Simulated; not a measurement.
LaAs under changes of volume

One of the cells (25.787 Å³/atom); the others are scaled copies at fixed shape and fractional positions:

```
La As
1.0
     3.90118    0.00000    0.00000
     0.00000    3.90118    0.00000
     0.00000    0.00000    3.38872
La As
1 1
Direct
  0.00000 0.00000 0.00000
  0.50000 0.50000 0.50000
```

The cell comes from a database or a generator and needn't be the stable form of this composition.

```yaml
Program: an electronic-structure code
Functional: PBE
Potentials_or_basis: built-in PAW
Cutoff: "420 eV (not typed: the program's choice for these potentials)"
k_mesh: 7 × 7 × 8
Occupations: fermi-dirac, width 0.05 eV
Spin: no spin polarisation
```

| volume (Å³/atom) | energy over the lowest point (meV/atom) | pressure (GPa) |
| --- | --- | --- |
| 24.240 | ? | ? |
| 24.755 | 9.40 | 3.0 |
| 25.271 | 2.31 | 1.4 |
| 25.787 | 0.00 | 0.0 |
| 26.303 | 2.03 | -1.3 |
| 26.818 | 7.99 | -2.4 |
| 27.334 | 17.48 | -3.5 |

**Question.** What does the run at 24.240 Å³/atom give?

**Answer.** Energy over the lowest point 21.79 meV/atom; pressure 4.7 GPa.

Worked out: A Birch-Murnaghan fit of order 3 (a polynomial in V^(-2/3)) to the other rows has its minimum at 25.79 Å³/atom with B0 = V·E''(V) = 67 GPa and B' = 4.0 at fixed shape and positions, which overstates the stiffness. It gives 21.78 meV/atom at 24.240 Å³/atom, against the run's 21.79, and -dE/dV = 4.7 GPa, against 4.7.

Energies are extrapolated to zero smearing.

Time and hardware: 7 timed runs behind this (PBE single point; inputs of 2 atoms) needed 1.3 to 1.9 s of wall time each (median 1.4 s), on 2 threads of Arm Neoverse V2. Launch command: `dft run input.yaml --threads 2 --pin off --max-ram 5120MiB --backend cpu --events-out ev --progress --plain --runs-dir out`. The hosts were shared with other jobs. The program was a development build.
